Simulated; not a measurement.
## A failed SCF run of FeSe$_{2}$

The cell (6 atoms) is FeSe$_{2}$ as a measured crystal structure (space group Pnnm). Source: COD entry 9012551; it may be a high-temperature, high-pressure or metastable form.

Level of theory: development build ahead of 0.2.0, DFT, PBE, PAW, plane waves, scalar-relativistic.

```yaml
crystal:
  lattice:
    - [4.8002, 0.0, 0.0]
    - [0.0, 5.7823, 0.0]
    - [0.0, 0.0, 3.5834]
  atoms:
    - { symbol: Fe, position: [0.0, 0.0, 0.0] }
    - { symbol: Fe, position: [0.5, 0.5, 0.5] }
    - { symbol: Se, position: [0.2127, 0.3701, 0.0] }
    - { symbol: Se, position: [0.7873, 0.6299, 0.0] }
    - { symbol: Se, position: [0.7127, 0.1299, 0.5] }
    - { symbol: Se, position: [0.2873, 0.8701, 0.5] }
hamiltonian:
  xc: pbe
  pseudopotentials: { kind: paw }
basis:
  ecutwfc: 420
kpoints:
  mp_grid: { grid: [5, 4, 6] }
scf:
  occupations: { method: gaussian, width: 0.03 }
  lower_state_search: "off"
  algorithm: density_mixing
  max_iter: 100
  mixing: { algorithm: anderson, ndim: 1, beta: 0.3, preconditioner: none }
output:
  forces: true
  stress: true
```

The starting density is a sum of atomic densities corrected by a trained network, so it is already close to self-consistency.

Gaps of semilocal functionals run low against measured ones.

Command:
```sh
dft run input.yaml --threads 2 --pin off --max-ram 5120MiB --backend cpu --events-out ev --progress --plain --runs-dir out
```

It took 85 s on 2 threads of AMD EPYC 7R13 Processor (Zen 3) (shared host), peak memory 0.49 GiB.

```
SCF iter   1: F=—  HF=-30839.410502 eV  |F-HF|=—  |Δ(HF+E_count)|=         —  Δρ=5.82e-3  dr2=8.77e-3  ethr=1.77e-3  ⟨swp⟩=6.1  Hψ=6654  notcnv=0
SCF iter   2: F=—  HF=-30839.410042 eV  |F-HF|=—  |Δ(HF+E_count)|=   4.60e-4  Δρ=4.16e-3  dr2=8.67e-3  ethr=9.13e-6  ⟨swp⟩=2.1  Hψ=3784  notcnv=0  defer=62
SCF iter   3: F=—  HF=-30839.412088 eV  |F-HF|=—  |Δ(HF+E_count)|=   2.05e-3  Δρ=6.09e-3  dr2=3.34e-2  ethr=9.03e-6  ⟨swp⟩=2.1  Hψ=2611  notcnv=0  defer=62
SCF iter   4: F=—  HF=-30839.424358 eV  |F-HF|=—  |Δ(HF+E_count)|=   1.23e-2  Δρ=1.30e-2  dr2=1.70e-1  ethr=9.03e-6  ⟨swp⟩=3.1  Hψ=3906  notcnv=0  defer=62
SCF iter   5: F=—  HF=-30839.488850 eV  |F-HF|=—  |Δ(HF+E_count)|=   6.45e-2  Δρ=2.97e-2  dr2=9.03e-1  ethr=9.03e-6  ⟨swp⟩=3.1  Hψ=4493  notcnv=0  defer=62
SCF iter   6: F=—  HF=-30839.831675 eV  |F-HF|=—  |Δ(HF+E_count)|=   3.43e-1  Δρ=6.85e-2  dr2=4.75e0  ethr=9.03e-6  ⟨swp⟩=4.1  Hψ=5110  notcnv=0  defer=62
SCF iter   7: F=—  HF=-30841.657595 eV  |F-HF|=—  |Δ(HF+E_count)|=    1.83e0  Δρ=1.57e-1  dr2=2.58e1  ethr=9.03e-6  ⟨swp⟩=4.9  Hψ=6980  notcnv=0  defer=59
[... 86 iterations left out ...]
SCF iter  94: F=—  HF=-30957.815395 eV  |F-HF|=—  |Δ(HF+E_count)|=    3.48e1  Δρ=7.45e-1  dr2=5.51e2  ethr=9.03e-6  ⟨swp⟩=6.4  Hψ=9664  notcnv=0  defer=55
SCF iter  95: F=—  HF=-30923.061087 eV  |F-HF|=—  |Δ(HF+E_count)|=    3.48e1  Δρ=7.45e-1  dr2=5.51e2  ethr=9.03e-6  ⟨swp⟩=7.7  Hψ=10333  notcnv=0  defer=43
SCF iter  96: F=—  HF=-30957.815546 eV  |F-HF|=—  |Δ(HF+E_count)|=    3.48e1  Δρ=7.45e-1  dr2=5.51e2  ethr=9.03e-6  ⟨swp⟩=6.4  Hψ=9651  notcnv=0  defer=55
SCF iter  97: F=—  HF=-30923.060996 eV  |F-HF|=—  |Δ(HF+E_count)|=    3.48e1  Δρ=7.45e-1  dr2=5.51e2  ethr=9.03e-6  ⟨swp⟩=7.8  Hψ=10339  notcnv=0  defer=44
SCF iter  98: F=—  HF=-30957.815567 eV  |F-HF|=—  |Δ(HF+E_count)|=    3.48e1  Δρ=7.45e-1  dr2=5.51e2  ethr=9.03e-6  ⟨swp⟩=8.0  Hψ=21565  notcnv=0
SCF iter  99: F=—  HF=-30923.061633 eV  |F-HF|=—  |Δ(HF+E_count)|=    3.48e1  Δρ=7.45e-1  dr2=5.51e2  ethr=9.03e-6  ⟨swp⟩=12.3  Hψ=26973  notcnv=0
SCF iter 100: F=—  HF=-30957.807190 eV  |F-HF|=—  |Δ(HF+E_count)|=    3.47e1  Δρ=7.45e-1  dr2=5.51e2  ethr=9.03e-6  ⟨swp⟩=8.5  Hψ=24999  notcnv=0
did not converge after 100 iterations: dr2 = 5.51e2 (threshold 1.00e-7), under the density mixer `anderson` [...]
```

Task: What is going wrong, and which changes make it converge?

Result: The run falls into a cycle of 2 steps and the residual stays around 6e+02 eV: the energy estimate swings by 35 eV, as each step overshoots and the next one undoes it. The setting at fault is “linear mixing, β 0.3, no preconditioner”: with the default settings (MSR1 mixing, preconditioner Resta) the same cell converges in 7 iterations, with a gap of 0.33 eV on the k-mesh. Simple mixing is stable only while β stays under 2 divided by the largest eigenvalue of the (preconditioned) dielectric matrix; here it overshoots. Changes that cure it: mixing history raised to 8 (7 iterations); a switch to direct minimisation allowed after 20 iterations, with a limit of 100 (28 iterations); β lowered to 0.075 (68 iterations); Kerker preconditioner added (26 iterations).
